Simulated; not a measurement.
# ZrSiO4: Sc on a Zr site

All numbers are calculated (PBE, collinear spin where a state has unpaired electrons to hold, no spin-orbit coupling; PAW set soft_2, 420 eV, k-mesh 2×2×2), not measured.

The relaxed host crystal (Kohn–Sham gap 4.59 eV over the whole zone):

```xyz
12
Lattice="-3.3388 3.3388 3.0117 3.3388 -3.3388 3.0117 3.3388 3.3388 -3.0117" Properties=species:S:1:pos:R:3 pbc="T T T"
Zr    0.0000    0.0000    0.0000
Zr    0.0000    3.3388    1.5059
Si    0.0000    0.0000    3.0117
Si    3.3388    0.0000    1.5059
O     3.3388    2.1117   -1.0862
O     4.5658    0.0000    0.4196
O     2.1117    0.0000    0.4196
O     0.0000    1.2271    1.9255
O     2.1117    3.3388    1.0862
O     3.3388    1.2271    2.5921
O     3.3388   -1.2271    2.5921
O     1.2271    0.0000    4.0980
```

Supercell of 36 atoms, rows of the matrix [[0,-1,-1],[-1,0,-1],[2,2,1]] times the cell vectors; Sc on a Zr site at (0.000, 0.000, 0.000) in fractions of the cell above. Atoms are relaxed at the host's cell; charged cells sit in a uniform background. The cell loses 1 of its 6 Zr, so this is a heavily doped crystal.

**Question.** How does the lattice relax around the defect, and where do the electrons go?

**Answer.** Distances from the Sc atom (Å), by shell of the perfect crystal:

| shell | perfect crystal | charge 0 | charge -1 |
| --- | --- | --- | --- |
| 4 O | 2.15 | 2.15 | 2.15 |
| 4 O | 2.28 | 2.33 | 2.33 |
| 2 Si | 3.01 | 3.00 | 3.00 |

```
charge  moment of the cell (μB)  moment on Sc (μB)  gap of the cell on the mesh (eV)                                carriers
     0                     0.24               0.00                              0.00  in a band of the host or near its edge
    -1                     0.00               0.00                              4.47                       none in the bands
```

On this mesh the host's own supercell has a gap of 4.62 eV.

**Question.** What do these numbers say about the valence and the carriers?

**Answer.** At charge 0 a carrier lies in a band of the host or at its edge (levels aligned by the semicore states), so it isn't shown to be bound to the defect (semilocal functionals spread carriers too far and can miss a bound one), and no level is taken from that state.

No formation energy is given, since the neutral cell holds a carrier in a band.

Relaxed cell at charge -1:

```
ZrSiO4 Sc_Zr charge -1
1.0
    -6.6775    0.0000    0.0000
     0.0000   -6.6775    0.0000
     3.3388    3.3388    9.0352
Sc Zr Si O
1 5 6 24
Direct
  0.6667 0.6667 0.3333
  0.9996 0.9996 0.9991
  0.3338 0.3338 0.6676
  0.7485 0.2485 0.4970
  0.0849 0.5849 0.1697
  0.4167 0.9167 0.8333
  0.8325 0.8325 0.6649
  0.1667 0.1667 0.3333
  0.5009 0.5009 0.0018
  0.2492 0.7492 0.4984
  0.5841 0.0841 0.1682
  0.9167 0.4167 0.8333
  0.1064 0.2890 0.2127
  0.4399 0.6237 0.8798
  0.7754 0.9637 0.5508
  0.0062 0.6899 0.3797
  0.3397 0.0231 0.0462
  0.6721 0.3573 0.7146
  0.3735 0.6899 0.3797
  0.7065 0.0231 0.0462
  0.0425 0.3573 0.7146
  0.7754 0.5872 0.5508
  0.1064 0.9238 0.2127
  0.4399 0.2561 0.8798
  0.4096 0.2270 0.4539
  0.7461 0.5579 0.1158
  0.0772 0.8934 0.7869
  0.3102 0.6268 0.6205
  0.6435 0.9598 0.2870
  0.9760 0.2908 0.9521
  0.3102 0.9937 0.6205
  0.6435 0.3271 0.2870
  0.9760 0.6612 0.9521
  0.7096 0.8934 0.7869
  0.0443 0.2270 0.4539
  0.3697 0.5579 0.1158
```

Caveats: semilocal functionals make gaps too small, which shifts levels too; small supercell, so energies and levels can be off by tenths of an eV; the atoms kept the symmetry of the start, so a distorted state could lie lower.

Scandium has one valence electron fewer than the zirconium it replaces, so Sc³⁺ on a Zr⁴⁺ site acts as an acceptor. In the neutral cell the missing electron leaves a hole in the valence band, which in zircon is mainly O 2p. The absence of a moment on Sc fits an empty 3d shell, and the small cell moment of 0.24 μB suggests a partly polarised band hole rather than a localised spin. Adding an electron fills the band and restores a gap of 4.47 eV.

The relaxation is the same in both charge states, so it reflects the substitution itself rather than the hole. The weaker attraction of Sc³⁺ for oxygen and its slightly larger radius lengthen only the longer, softer bonds, from 2.28 to 2.33 Å, while the stiff SiO₄ units probably limit further adjustment. The negative state is the local counterpart of Sc compensated by a distant donor, such as P⁵⁺ on a Si site; the calculation does not address binding between the two.

Time and hardware: 6 of the runs behind this needed 3.4 to 68 s of wall time each (median 17 s), on 8 threads of Arm Neoverse V2. For example: PBE single point (36 atoms), 3.4 s; PBE cell relaxation (12 atoms), 21 s; PBE relaxation (2 runs, 36 atoms), 12 to 38 s each; PBE phonon run, 68 s. Launch command: `dft run input.yaml --threads 8 --pin off --max-ram 16384MiB --backend cpu --events-out ev --progress --plain --runs-dir out`. This isn't a like-for-like benchmark. The machines were shared, and the program was a development build.
